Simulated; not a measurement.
input.yaml

```yaml
crystal:
  lattice:
    - [-1.8969195775, 1.8969195775, 4.7692062774]
    - [1.8969195775, -1.8969195775, 4.7692062774]
    - [1.8969195775, 1.8969195775, -4.7692062774]
  atoms:
    - { symbol: Ca, position: [0.0, 0.0, 0.0] }
    - { symbol: Fe, position: [0.75, 0.25, 0.5] }
    - { symbol: Fe, position: [0.25, 0.75, 0.5] }
    - { symbol: P, position: [0.3646258372, 0.3646258372, 0.0] }
    - { symbol: P, position: [0.6353741628, 0.6353741628, 0.0] }
basis:
  ecutwfc: 420
kpoints:
  mp_grid: { grid: [12, 12, 12] }
hamiltonian:
  xc: pbe
  dispersion: d3bj
scf:
  occupations: { method: gaussian, width: 0.1 }
output:
  forces: true
  stress: true
  eigenvalues: true
relax:
  adjacent_minimum: "off"
  f_tol: 0.02
  max_steps: 70
  cell: { stress_tol: 0.1 }
```

Command:
```bash
dft run input.yaml --threads 2 --pin off --max-ram 5120MiB --backend cpu --events-out ev --progress --plain --runs-dir out
```

Level of theory: DFT PBE+D3(BJ), scalar-relativistic, plane waves, PAW.

From the run's log, abridged (final results; tables in files aren't shown):

```
SCF 3 converged in 8 iterations: F = -12295.705119 eV  dr2 = 8.84e-14
SCF converged after 8 iterations
Free energy (F): -12295.705119 eV
Harris-Foulkes:  -12295.705119 eV  (|F-HF|=1.82e-12)
Internal energy: -12295.694242 eV  (E = F + TS)
E sigma→0 (E₀):  -12295.699681 eV
Entropy (-TS):   -0.010877 eV (-2.175 meV/atom)
Fermi energy:    14.242902 eV
--- Per-component energies (eV) ---
  E_band       = -561.952246
  E_kinetic    = 1148.215495
  E_local      = -6682.134479  (includes V_loc(G=0)·N_el)
  E_nonlocal   = 558.250687
  E_hartree    = 2848.298712
  E_xc         = -505.699184
  E_vxc        = -609.501563  (∫ρ·V_xc dr)
  E_paw        = -4726.856326  (= ΣΔE_a)
  E_vpaw       = -673.381520  (= ΣTr[D̂ρ^β])
  E_aug_tail   = 0.001718  (compensation charges beyond the density's cutoff)
  E_ewald      = -4933.524526
  E_disp       = -2.246341  (pairwise vdW)
  E_smearing   = -0.010877  (= −TS)
--- Forces (eV/Å), atoms counted from 1 ---
  atom   1  Ca     0.00000000     0.00000000     0.00000000
  atom   2  Fe     0.00000000     0.00000000     0.00000000
  atom   3  Fe     0.00000000     0.00000000     0.00000000
  atom   4  P      0.00000000     0.00000000    -0.01131832
  atom   5  P      0.00000000     0.00000000     0.01131832
--- Stress (GPa, compression-positive) ---
       -0.080677       0.000000       0.000000
        0.000000      -0.080677       0.000000
        0.000000       0.000000       0.018669
  P = ⅓ Tr σ = -0.0476 GPa (-0.476 kbar)
--- Band table (eV; the first three rows and the last of 163) ---
  k-point 0: bands = ["-72.4579", "-72.4337", "-38.6966", "-38.6966", "-38.5778", "-38.5778", "-38.4268", "-38.3990", "-25.9231", "-7.0109", "-7.0109", "-7.0082", "0.8165", "4.1097", "7.4443", "9.9813", "9.9813", "10.5910", "10.9721", "10.9721", "11.1978", "13.4043", "13.4176", "13.8411", "13.9985", "13.9985", "14.8687", "14.9531", "16.4033", "16.4033", "18.5776", "18.6020"]
  k-point 1: bands = ["-72.4571", "-72.4345", "-38.6978", "-38.6879", "-38.5870", "-38.5770", "-38.4258", "-38.3999", "-25.9218", "-7.0242", "-7.0191", "-7.0055", "0.9331", "4.0987", "7.5467", "9.7592", "9.9932", "10.6516", "10.7030", "11.0205", "11.2892", "13.3440", "13.4004", "13.7339", "13.8961", "13.9047", "14.7549", "14.9708", "15.9756", "16.8482", "18.6462", "19.0542"]
  k-point 2: bands = ["-72.4549", "-72.4367", "-38.7008", "-38.6641", "-38.6119", "-38.5748", "-38.4232", "-38.4023", "-25.9184", "-7.0570", "-7.0414", "-6.9982", "1.2530", "4.0763", "7.7811", "9.3281", "10.0246", "10.0491", "10.8357", "11.1081", "11.4715", "13.2411", "13.2783", "13.5047", "13.6729", "13.6806", "14.4423", "15.1157", "15.4538", "17.7891", "18.6835", "18.7799"]
  k-point 162: bands = ["-72.4579", "-72.4337", "-38.6967", "-38.6967", "-38.5778", "-38.5778", "-38.4270", "-38.3989", "-25.9221", "-7.0395", "-7.0102", "-7.0102", "2.0589", "2.1645", "8.2634", "10.1800", "10.1800", "10.5761", "10.5761", "11.0095", "11.2360", "12.4955", "13.8959", "14.2081", "14.2081", "14.4376", "14.8686", "16.3682", "16.3883", "17.8348", "17.8348", "18.3489"]
--- Relaxed structure (2 steps of the walk, 2 accepted, 1 SCFs on fresh bases) ---
  F+E_penalty+E_count = -12295.70511923 eV   max|allowed force component| = 1.132e-2 eV/Å   (the final SCF, on the basis selected at the relaxed cell)
  cell:  # Å, volume = 68.6655 Å³
    - [-1.89755939, 1.89755939, 4.76747192]
    - [1.89755939, -1.89755939, 4.76747192]
    - [1.89755939, 1.89755939, -4.76747192]
  atoms:
    - { symbol: Ca, position: [0.0, 0.0, 0.0] }
    - { symbol: Fe, position: [0.74999999, 0.25, 0.49999999] }
    - { symbol: Fe, position: [0.25, 0.74999999, 0.49999999] }
    - { symbol: P, position: [0.36446802, 0.36446802, 0.0] }
    - { symbol: P, position: [0.63553197, 0.63553197, 0.0] }
```

The relaxation met its thresholds.

It took 25 s on 2 threads of Intel(R) Xeon(R) CPU @ 2.80GHz (Skylake/Cascade Lake) (shared host), peak memory 0.61 GiB.